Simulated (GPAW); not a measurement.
# HfC (Fm-3m) in GPAW: a series of runs

Aim: see how the results for HfC move with the level of theory and the settings. Levels: GLLB-SC, PBE, r2SCAN. Tasks: band structure, equation of state.

Program: GPAW 26.7.0. These are calculated values, not measurements. Logs are shortened: lines on timing, memory, paths and dates and some standing lists are left out, and cuts for length are marked. The log counts tension as positive stress, the text compression.

**1. The structure**

It takes space group Fm-3m (No. 225, cubic). The conventional cell has a = 4.650 Å, b = 4.650 Å, c = 4.650 Å, α = 90.00°, β = 90.00°, γ = 90.00°. Hf (site symmetry m-3m) has 6 C at 2.32 Å as nearest neighbours. C (site symmetry m-3m) is surrounded by 6 Hf at 2.32 Å.

**2. Band structure, GLLB-SC**

Contents of run.py:

```python
from ase.dft.bandgap import bandgap
from ase.io import read, write
from gpaw import GPAW, PW

atoms = read('HfC.cif')

calc = GPAW(mode=PW(800),
            xc='GLLBSC',
            kpts={'size': (8, 8, 8), 'gamma': True},
            occupations={'name': 'fermi-dirac', 'width': 0.05},
            nbands=18,
            convergence={'density': 1e-05, 'energy': 1e-05},
            maxiter=150,
            txt='gpaw.txt')
atoms.calc = calc
energy = atoms.get_potential_energy()
calc.write('gs.gpw')
write('result.traj', atoms)
print('Fermi level:', round(calc.get_fermi_level(), 4), 'eV')
print(f'Gap: {bandgap(calc)[0]:.4f} eV, direct: {bandgap(calc, direct=True)[0]:.4f} eV')

path = atoms.cell.bandpath('GXWKGLUWLK,UX', npoints=80, eps=1e-4)
bs_calc = calc.fixed_density(kpts=path, symmetry='off', nbands=27,
                             convergence={'bands': 'CBM+6.0', 'eigenstates': 1e-6}, txt='bands.txt')
bs = bs_calc.band_structure()
bs.write('bs.json')
print(f'Gap on the path: {bandgap(bs_calc)[0]:.4f} eV')

homo, lumo = bs_calc.get_homo_lumo()
response = calc.hamiltonian.xc.response
dxc_pot = response.calculate_discontinuity_potential(homo, lumo)
ks_gap, dxc = bs_calc.hamiltonian.xc.response.calculate_discontinuity(dxc_pot)
print(f'Kohn-Sham gap {ks_gap:.4f} eV, discontinuity {dxc:.4f} eV, gap {ks_gap + dxc:.4f} eV')
```

Contents of HfC.cif:

```cif
data_HfC
_cell_length_a 3.28804653
_cell_length_b 3.28804653
_cell_length_c 3.28804653
_cell_angle_alpha 60.00000000
_cell_angle_beta 60.00000000
_cell_angle_gamma 60.00000000
_space_group_name_H-M_alt 'P1'
_space_group_name_Hall 'P 1'
_space_group_IT_number 1
loop_
_space_group_symop_operation_xyz
'x,y,z'
loop_
_atom_site_label
_atom_site_type_symbol
_atom_site_symmetry_multiplicity
_atom_site_Wyckoff_symbol
_atom_site_fract_x
_atom_site_fract_y
_atom_site_fract_z
_atom_site_occupancy
Hf1 Hf 1 a 0.5000000000 0.5000000000 0.5000000000 1
C1 C 1 a 0.0000000000 0.0000000000 0.0000000000 1
```

Potentials or basis: the program's PAW data sets (release 1.2.1) made for this functional, pw.

Command:

```console
$ OMP_NUM_THREADS=1 python run.py
```

gpaw.txt:

```text
___ ___ ___ _ _ _
 |   |   |_  | | | |
 | | | | | . | | | |
 |__ |  _|___|_____|  26.7.0
 |___|_|

Input parameters:
  convergence: {density: 1e-05,
                energy: 1e-05}
  kpts: {gamma: True,
         size: (8, 8, 8)}
  maxiter: 150
  mode: {ecut: 800.0,
         name: pw}
  nbands: 18
  occupations: {name: fermi-dirac,
                width: 0.05}
  xc: GLLBSC

System changes: positions, numbers, cell, pbc, initial_charges, initial_magmoms

Initialize ...

species:
  Hf:
    name:    Hafnium
    Z:       72.0
    valence: 12
    core:    60
    charge:  0.0  # [|e|]
    compensation charges:
      type: gauss
      rc: 0.41  # [Å]
      lmax: 2
    cutoffs:
      filter: 2.36  # [Å]
      core: 3.84  # [Å]
    projectors
    | kind |    occ | energy [eV] | rcut [Å] |
    |------|--------|-------------|----------|
    |   5s |  2.000 |     -67.812 |    1.397 |
    |   6s |  2.000 |      -5.662 |    1.397 |
    |   5p |  6.000 |     -36.164 |    1.307 |
    |   6p |  0.000 |      -1.638 |    1.307 |
    |   5d |  2.000 |      -2.986 |    1.334 |
    |    d |        |      24.226 |    1.334 |

    Using partial waves for Hf as LCAO basis

  C:
    name:    Carbon
    Z:       6.0
    valence: 4
    core:    2
    charge:  0.0  # [|e|]
    compensation charges:
      type: gauss
      rc: 0.20  # [Å]
      lmax: 2
    cutoffs:
      filter: 1.14  # [Å]
      core: 1.14  # [Å]
    projectors
    | kind |    occ | energy [eV] | rcut [Å] |
    |------|--------|-------------|----------|
    |   2s |  2.000 |     -16.165 |    0.635 |
    |   2p |  2.000 |      -7.173 |    0.635 |
    |    s |        |      11.046 |    0.635 |
    |    p |        |      20.038 |    0.635 |
    |    d |        |       0.000 |    0.635 |

    Using partial waves for C as LCAO basis

Reference energy: -410786.567157  # eV

Spin-paired calculation

Convergence criteria:
 Maximum [total energy] change in last 3 cyles: 1e-05 eV / valence electron
 Maximum integral of absolute [dens]ity change: 1e-05 electrons / valence electron
 Maximum integral of absolute [eigenst]ate change: 4e-08 eV^2 / valence electron
 Maximum number of scf [iter]ations: 150
 (Square brackets indicate name in SCF output, whereas a 'c' in
 the SCF output indicates the quantity has converged.)

Symmetries present (total): 48

  ( 1  0  0)  ( 1  0  0)  ( 1  0  0)  ( 1  0  0)  ( 1  0 -1)  ( 1  0 -1)
  ( 1  0 -1)  ( 1 -1  0)  ( 0  1  0)  ( 0  0  1)  ( 1  0  0)  ( 1 -1  0)
  ( 1 -1  0)  ( 1  0 -1)  ( 0  0  1)  ( 0  1  0)  ( 1 -1  0)  ( 1  0  0)

  ( 1  0 -1)  ( 1  0 -1)  ( 1 -1  0)  ( 1 -1  0)  ( 1 -1  0)  ( 1 -1  0)
  ( 0  1 -1)  ( 0  0 -1)  ( 1  0  0)  ( 1  0 -1)  ( 0 -1  1)  ( 0 -1  0)
  ( 0  0 -1)  ( 0  1 -1)  ( 1  0 -1)  ( 1  0  0)  ( 0 -1  0)  ( 0 -1  1)

  ( 0  1  0)  ( 0  1  0)  ( 0  1  0)  ( 0  1  0)  ( 0  1 -1)  ( 0  1 -1)
  ( 1  0  0)  ( 0  1 -1)  ( 0  0  1)  (-1  1  0)  ( 1  0 -1)  ( 0  1  0)
  ( 0  0  1)  (-1  1  0)  ( 1  0  0)  ( 0  1 -1)  ( 0  0 -1)  (-1  1  0)

  ( 0  1 -1)  ( 0  1 -1)  ( 0  0  1)  ( 0  0  1)  ( 0  0  1)  ( 0  0  1)
  ( 0  0 -1)  (-1  1  0)  ( 1  0  0)  ( 0  1  0)  ( 0 -1  1)  (-1  0  1)
  ( 1  0 -1)  ( 0  1  0)  ( 0  1  0)  ( 1  0  0)  (-1  0  1)  ( 0 -1  1)

  ( 0  0 -1)  ( 0  0 -1)  ( 0  0 -1)  ( 0  0 -1)  ( 0 -1  1)  ( 0 -1  1)
  ( 1  0 -1)  ( 0  1 -1)  ( 0 -1  0)  (-1  0  0)  ( 1 -1  0)  ( 0  0  1)
  ( 0  1 -1)  ( 1  0 -1)  (-1  0  0)  ( 0 -1  0)  ( 0 -1  0)  (-1  0  1)

  ( 0 -1  1)  ( 0 -1  1)  ( 0 -1  0)  ( 0 -1  0)  ( 0 -1  0)  ( 0 -1  0)
  ( 0 -1  0)  (-1  0  1)  ( 1 -1  0)  ( 0  0 -1)  ( 0 -1  1)  (-1  0  0)
  ( 1 -1  0)  ( 0  0  1)  ( 0 -1  1)  (-1  0  0)  ( 1 -1  0)  ( 0  0 -1)

  (-1  1  0)  (-1  1  0)  (-1  1  0)  (-1  1  0)  (-1  0  1)  (-1  0  1)
  ( 0  1  0)  ( 0  1 -1)  (-1  0  1)  (-1  0  0)  ( 0  0  1)  ( 0 -1  1)
  ( 0  1 -1)  ( 0  1  0)  (-1  0  0)  (-1  0  1)  ( 0 -1  1)  ( 0  0  1)

  (-1  0  1)  (-1  0  1)  (-1  0  0)  (-1  0  0)  (-1  0  0)  (-1  0  0)
  (-1  1  0)  (-1  0  0)  ( 0  0 -1)  ( 0 -1  0)  (-1  1  0)  (-1  0  1)
  (-1  0  0)  (-1  1  0)  ( 0 -1  0)  ( 0  0 -1)  (-1  0  1)  (-1  1  0)

512 k-points: 8 x 8 x 8 Monkhorst-Pack grid + [1/16,1/16,1/16]
29 k-points in the irreducible part of the Brillouin zone
       k-points in crystal coordinates                weights
   0:     0.00000000    0.00000000    0.00000000          1/512
   1:     0.12500000    0.12500000    0.00000000          6/512
   2:     0.12500000    0.12500000    0.12500000          8/512
   3:     0.25000000    0.12500000    0.12500000         12/512
   4:     0.25000000    0.25000000    0.00000000          6/512
   5:     0.25000000    0.25000000    0.12500000         24/512
   6:     0.25000000    0.25000000    0.25000000          8/512
   7:     0.37500000    0.25000000   -0.37500000         24/512
   8:     0.37500000    0.25000000    0.12500000         24/512
   9:     0.37500000    0.25000000    0.25000000         24/512
          ...
  28:     0.50000000    0.50000000    0.50000000          4/512

Wave functions: Plane wave expansion
  Cutoff energy: 800.000 eV
  Number of coefficients (min, max): 1256, 1308
  Pulay-stress correction: 0.000000 eV/Ang^3 (de/decut=0.000000)
  Using FFTW library
  ScaLapack parameters: grid=1x1, blocksize=None
  Wavefunction extrapolation:
    Improved wavefunction reuse through dual PAW basis

Occupation numbers: Fermi-Dirac:
  width: 0.0500  # eV

Eigensolver
   Davidson(niter=2)

Densities:
  Coarse grid: 24*24*24 grid
  Fine grid: 48*48*48 grid
  Total Charge: 0.000000

Density mixing:
  Method: separate
  Backend: msr1
  Linear mixing parameter: 0.05
  old densities: 10
  Width of damping distribution: 1.1
  Damping of long wavelength oscillations: 20

Hamiltonian:
  XC and Coulomb potentials evaluated on a 48*48*48 grid
  Using the GLLBSC Exchange-Correlation functional
  External potential:
    NoExternalPotential

XC parameters: GLLBSC functional being used consists of
  -----------------------------------------------------------------------
  | Weight | Module     | Description                                   |
  -----------------------------------------------------------------------
  |  1.000 | SCREENING  | GGA_X_PBE_SOL with 2 nearest neighbor stencil |
  |  1.000 | RESPONSE   | eps=0.0500 eV                                 |
  |  1.000 | XC         | GGA_C_PBE_SOL with 2 nearest neighbor stencil |
  -----------------------------------------------------------------------

Number of atoms: 2
Number of atomic orbitals: 17
Number of bands in calculation: 18
Number of valence electrons: 16
Bands to converge: occupied

... initialized

Initializing position-dependent things.

Density initialized from atomic densities
Creating initial wave functions:
  17 bands from LCAO basis set
  1 band from random numbers

                 Hf

       C

Atomic positions and initial magnetic moments

Positions:
   0 Hf     3.288047    1.898355    1.342339    ( 0.0000,  0.0000,  0.0000)
   1 C      0.000000    0.000000    0.000000    ( 0.0000,  0.0000,  0.0000)

Unit cell:
           periodic     x           y           z      points  spacing
  1. axis:    yes    3.288047    0.000000    0.000000    24     0.1119
  2. axis:    yes    1.644023    2.847532    0.000000    24     0.1119
  3. axis:    yes    1.644023    0.949177    2.684679    24     0.1119

  Lengths:   3.288047   3.288047   3.288047
  Angles:   60.000000  60.000000  60.000000

Effective grid spacing dv^(1/3) = 0.1221

iter:   1   -23.379200
iter:   2   -23.774522   -1.00  -0.82
iter:   3   -20.578116   -0.80  -0.81
iter:   4   -20.007429   -1.94  -0.95
iter:   5   -21.960788   -0.25  -1.40
iter:   6   -19.695940   -1.40  -1.32
iter:   7   -19.326242   -1.70  -1.49
iter:   8   -19.340165   -3.11  -2.74
iter:   9   -19.327939   -4.24  -2.60
iter:  10   -19.308158   -4.24  -2.76
iter:  11   -19.313028   -5.99  -3.24
iter:  12   -19.313391   -6.99  -4.52
iter:  13   -19.313087   -8.42c -4.44
iter:  14   -19.313077   -8.53c -4.55
iter:  15   -19.313100c  -8.94c -4.93
iter:  16   -19.313084c  -9.31c -5.26c

Converged after 16 iterations.

Dipole moment: (-0.000000, 0.000000, -0.000000) |e|*Ang

Energy contributions relative to reference atoms: (reference = -410786.567157)

Kinetic:        +23.922882
Potential:      -24.496445
External:        +0.000000
XC:             -18.649719
Entropy (-ST):   -0.002011
Local:           -0.088796
SIC:             +0.000000
--------------------------
Free energy:    -19.314090
Extrapolated:   -19.313084

GLLBSC response reference energy: 9.92112 eV (from Fermi level)

Showing only first 2 kpts
 Kpt  Band  Eigenvalues  Occupancy
  0     6     10.91375    0.00000
  0     7     10.91375    0.00000
  0     8     11.75750    0.00000
  0     9     11.75780    0.00000

  1     6     10.01233    0.27793
  1     7     10.01243    0.27746
  1     8     11.08097    0.00000
  1     9     13.39096    0.00000

Fermi level: 9.92114

No gap
No difference between direct/indirect transitions
Writing to gs.gpw (mode='')
```

stdout:

```text
Fermi level: 9.9211 eV
Gap: 0.0000 eV, direct: 0.0000 eV
Gap on the path: 0.0000 eV
Kohn-Sham gap -1.3599 eV, discontinuity -6.2550 eV, gap -7.6150 eV
```

It took 20 s on 1 thread of AMD EPYC 9R45 (Zen 5), shared host; peak memory 0.27 GiB.

What came out:

```yaml
Band_gap_along_the_path: none (metal or under the smearing width)
```

Levels at the corners of the path, in eV from the Fermi level:
```tsv
point	band 5	band 6	band 7	band 8	band 9	band 10	band 11	band 12
Γ	-12.51	0.99	0.99	0.99	1.84	1.84	1.84	3.70
X	-10.70	-2.68	-1.34	-0.15	-0.15	5.60	7.22	7.22
W	-10.01	-2.91	-2.65	-2.65	3.99	3.99	7.23	7.32
K	-10.08	-3.39	-2.73	-1.60	1.89	6.26	6.57	8.41
Γ	-12.51	0.99	0.99	0.99	1.84	1.84	1.84	3.70
L	-9.02	-5.98	-2.86	-2.86	5.77	5.78	6.16	6.69
U	-10.08	-3.39	-2.73	-1.60	1.89	6.26	6.57	8.41
W	-10.01	-2.91	-2.65	-2.65	3.99	3.99	7.23	7.32
L	-9.02	-5.98	-2.86	-2.86	5.77	5.78	6.16	6.69
K	-10.08	-3.39	-2.73	-1.60	1.89	6.26	6.57	8.41
U	-10.08	-3.39	-2.73	-1.60	1.89	6.26	6.57	8.41
X	-10.70	-2.68	-1.34	-0.15	-0.15	5.60	7.22	7.22
```

Caveat: a model potential gives levels but no total energy; spin-orbit coupling is left out, which moves the levels of the heavy elements.

**3. Band structure, PBE**

Contents of run.py:

```python
from ase.dft.bandgap import bandgap
from ase.io import read, write
from ase.units import GPa
from gpaw import GPAW, PW, setup_paths

setup_paths.insert(0, '.')

atoms = read('HfC.cif')

calc = GPAW(mode=PW(800),
            xc='PBE',
            kpts={'size': (8, 8, 8), 'gamma': True},
            occupations={'name': 'fermi-dirac', 'width': 0.05},
            nbands=18,
            convergence={'density': 1e-05, 'energy': 1e-05},
            maxiter=150,
            txt='gpaw.txt')
atoms.calc = calc
energy = atoms.get_potential_energy()
forces = atoms.get_forces()
stress = atoms.get_stress()
calc.write('gs.gpw')
write('result.traj', atoms)
print(f'Energy: {energy:.6f} eV')
print('Forces (eV/A):')
print(forces.round(4))
print('Stress (GPa):', (stress / GPa).round(3))
print('Fermi level:', round(calc.get_fermi_level(), 4), 'eV')
print(f'Gap: {bandgap(calc)[0]:.4f} eV, direct: {bandgap(calc, direct=True)[0]:.4f} eV')

path = atoms.cell.bandpath('GXWKGLUWLK,UX', npoints=80, eps=1e-4)
bs_calc = calc.fixed_density(kpts=path, symmetry='off', nbands=27,
                             convergence={'bands': 'CBM+6.0', 'eigenstates': 1e-6}, txt='bands.txt')
bs = bs_calc.band_structure()
bs.write('bs.json')
print(f'Gap on the path: {bandgap(bs_calc)[0]:.4f} eV')
```

HfC.cif is that of step 2.

Potentials or basis: PAW data sets generated in the run's folder for this functional, pw.

Command:

```console
$ gpaw-setup -f PBE C Hf
$ OMP_NUM_THREADS=1 python run.py
```

Run time: 17 s. Hardware: 1 thread of AMD EPYC 9R45 (Zen 5), shared host; peak memory 0.26 GiB.

The run converged. Its results:

```
Free energy             : -18.5810 eV
Pressure                : 1.3 GPa
Band gap along the path : none (metal or under the smearing width)
```

Levels at the corners of the path, in eV from the Fermi level:
```csv
point,band 4,band 5,band 6,band 7,band 8,band 9,band 10,band 11,band 12,band 13
Γ,-29.54,-12.22,1.10,1.10,1.10,1.46,1.46,1.46,3.46,3.46
X,-29.77,-10.34,-2.54,-1.70,-0.02,-0.02,5.37,6.78,6.78,8.58
W,-29.78,-9.60,-2.90,-2.64,-2.64,3.75,3.75,6.80,7.16,8.31
K,-29.71,-9.68,-3.43,-2.67,-1.57,1.66,5.84,6.23,8.29,8.37
Γ,-29.54,-12.22,1.10,1.10,1.10,1.46,1.46,1.46,3.46,3.46
L,-29.60,-8.51,-6.05,-2.91,-2.91,5.37,5.37,5.85,6.65,11.43
U,-29.71,-9.68,-3.43,-2.67,-1.57,1.66,5.84,6.23,8.29,8.37
W,-29.78,-9.60,-2.90,-2.64,-2.64,3.75,3.75,6.80,7.16,8.31
L,-29.60,-8.51,-6.05,-2.91,-2.91,5.37,5.37,5.85,6.65,11.43
K,-29.71,-9.68,-3.43,-2.67,-1.57,1.66,5.84,6.23,8.29,8.37
U,-29.71,-9.68,-3.43,-2.67,-1.57,1.66,5.84,6.23,8.29,8.37
X,-29.77,-10.34,-2.54,-1.70,-0.02,-0.02,5.37,6.78,6.78,8.58
```

Caveat: spin-orbit coupling is left out, which moves the levels of the heavy elements.

[end of part 1 of 2]
